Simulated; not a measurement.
Crystal: MnPt3.

```xyz
4
Lattice="3.9000 0.0000 0.0000 0.0000 3.9000 0.0000 0.0000 0.0000 3.9000" Properties=species:S:1:pos:R:3 pbc="T T T"
Pt    1.9500    1.9500    0.0000
Pt    1.9500    0.0000    1.9500
Pt    0.0000    1.9500    1.9500
Mn    0.0000    0.0000    0.0000
```

Base run:

| Property | Result |
| --- | --- |
| Program | unnamed code |
| Functional | PBEsol |
| Potentials or basis | built-in PAW |
| Cutoff | 420 eV (not typed: the program's choice for these potentials) |
| k mesh | 6 × 6 × 6 |
| Occupations | fermi-dirac, width 0.05 eV |
| Spin | collinear spin, ferromagnetic start |
| Starting moments | [0.0, 0.0, 0.0, 6.0] μB |
| Fixed moment | 6 μB |

Its results: pressure 0.0 GPa; site moments Pt +0.61; Mn +3.96 μB.

Question: The run is repeated on the same cell with these changes: fixed moment from 6 μB to 5 μB; moments at the start from [0.0, 0.0, 0.0, 6.0] to [0.0, 0.0, 0.0, 5.0]. What comes out?

Answer: Pressure -3.7 GPa; site moments Pt +0.39; Mn +3.78 μB.

Caveats: the total moment is fixed, so each spin has its own Fermi level; the PAW data sets come from PBE, with cores solved anew for the run's functional, which leaves a small shift of forces and pressure; the thresholds are loose for stress.

Time and hardware: of two timed runs behind this (PBEsol single point; inputs of 4 atoms), the shorter took 8.8 s of wall time and the longer 9 s, on 2 threads of Intel Xeon at 2.5 GHz (Skylake/Cascade Lake). Launch command: `dft run input.yaml --threads 2 --pin off --max-ram 5632MiB --backend cpu --events-out ev --progress --plain --runs-dir out`. The hosts were shared, and the program was a development build.
